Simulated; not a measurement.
Write the native input for the program that does the following.

| Quantity | Value |
| --- | --- |
| Task | single point |
| Functional | PBEsol |
| Potentials or basis | built-in PAW |
| Cutoff | 420 eV (not typed: the program's choice for these potentials) |
| k mesh | 7 × 7 × 7 |
| Occupations | fermi-dirac, width 0.05 eV |
| Spin | collinear spin, ferromagnetic start |
| Starting moments | [0.0, 1.0, 1.0, 1.0] μB |

Crystal: Ni3Pt.

```xyz
4
Lattice="3.6246 0.0000 0.0000 0.0000 3.6246 0.0000 0.0000 0.0000 3.6246" Properties=species:S:1:pos:R:3 pbc="T T T"
Pt    0.0000    0.0000    0.0000
Ni    1.8123    1.8123    0.0000
Ni    0.0000    1.8123    1.8123
Ni    1.8123    0.0000    1.8123
```

The cell comes from a database or a generator and needn't be the stable form of this composition.

The input as run:

input.yaml

```yaml
crystal:
  lattice:
    - [3.62456679, 0.0, 0.0]
    - [0.0, 3.62456679, 0.0]
    - [0.0, 0.0, 3.62456679]
  atoms:
    - { symbol: Pt, position: [0.0, 0.0, 0.0] }
    - { symbol: Ni, position: [0.5, 0.5, 0.0], spin: 1.0 }
    - { symbol: Ni, position: [0.0, 0.5, 0.5], spin: 1.0 }
    - { symbol: Ni, position: [0.5, 0.0, 0.5], spin: 1.0 }
hamiltonian:
  xc: pbesol
  pseudopotentials: { kind: paw }
magnetization:
  spin_polarized: true
kpoints:
  mp_grid: { grid: [7, 7, 7] }
scf:
  occupations: { method: fermi_dirac, width: 0.05 }
output:
  forces: true
  stress: true
  eigenvalues: true
```

Potentials or basis: built-in PAW.

Launch:

```console
$ dft run input.yaml --threads 2 --pin off --max-ram 5632MiB --backend cpu --events-out ev --progress --plain --runs-dir out
```

It gave:

The pressure is -5.0 GPa. The band gap on the k mesh is none (metal or under the smearing width). The net moment is 2.08 μB per cell, the absolute moment is 2.34 μB per cell and the site moments are Pt +0.29; Ni +0.63 μB.

Caveat: the PAW data sets come from PBE, with cores solved anew for the run's functional, which leaves a small shift of forces and pressure.

Wall time 12 s on 2 threads of Intel(R) Xeon(R) Processor @ 2.50GHz (Skylake/Cascade Lake) (shared host), peak memory 0.45 GiB.
